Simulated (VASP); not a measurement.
Crystal: NiS.

```xyz
4
Lattice="3.4250 0.0000 0.0000 -1.7125 2.9661 0.0000 0.0000 0.0000 5.3400" Properties=species:S:1:pos:R:3 pbc="T T T"
Ni    0.0000    0.0000    0.0000
Ni    0.0000    0.0000    2.6700
S     0.0000    1.9774    1.3350
S     1.7125    0.9887    4.0050
```

Base run:

* Program: VASP 6.6.1
* Functional: LDA
* Potentials or basis: VASP PAW LDA potentials, release 64 (Ni, S)
* Cutoff: 520 eV
* k mesh: 6 × 6 × 4
* Occupations: gaussian, width 0.05 eV
* Spin: collinear spin, ferromagnetic start
* Starting moments: [1.0, 1.0, 0.0, 0.0] μB

Its results: pressure -12.6 GPa.

Task: The run is repeated on the same cell with these changes: fixed moment from none to 3 μB; hubbard terms from none to Ni d U = 4 eV. What comes out?

Result: Pressure -6.7 GPa; site moments Ni +1.17; S +0.23 μB.

Caveats: the total moment is fixed, so each spin has its own Fermi level (some runs).

Wall time of the runs with 4 atoms in the input: LDA single point, 35 s; LDA+U single point, 36 s. They ran on one MPI rank of Intel Xeon Platinum 8488C (Sapphire Rapids). This isn't a like-for-like benchmark. The hosts were shared, so the times are rough.
